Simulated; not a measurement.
The system is Sb.

```
Sb
1.0
     4.52770    0.00000    0.00000
     0.00000    4.42110    0.00000
    -1.32052    0.00000    6.36435
Sb
4
Direct
  0.33993 0.25000 0.68367
  0.93664 0.75000 0.76276
  0.06336 0.25000 0.23724
  0.66007 0.75000 0.31633
```

This isn't the form of Sb at room conditions, which is rhombohedral.

Base run:

```yaml
Program: an electronic-structure code
Functional: r2SCAN
Potentials_or_basis: all-electron LAPW, scalar-relativistic
Cutoff: 210 eV
Density_cutoff: 840 eV
Basis_error_allowed: 0.002 eV/atom
k_mesh: 6 × 6 × 4
Occupations: fermi-dirac, width 0.05 eV
Spin: no spin polarisation
```

Its results: pressure -0.7 GPa; largest force 0.348 eV/Å.

**Question.** The run is repeated on the same cell with these changes: functional from r2SCAN to LDA. What comes out?

**Answer.** Pressure -3.4 GPa; largest force 0.236 eV/Å.

Not every run made on this cell is shown here.

Wall times with 4 atoms in the input: LDA band structure, 42 s; r2SCAN band structure, 48 s. They ran on 2 threads of AMD EPYC 7R43 (Zen 3). Each time covers all that its run computed. The hosts were shared, and the program was a development build.
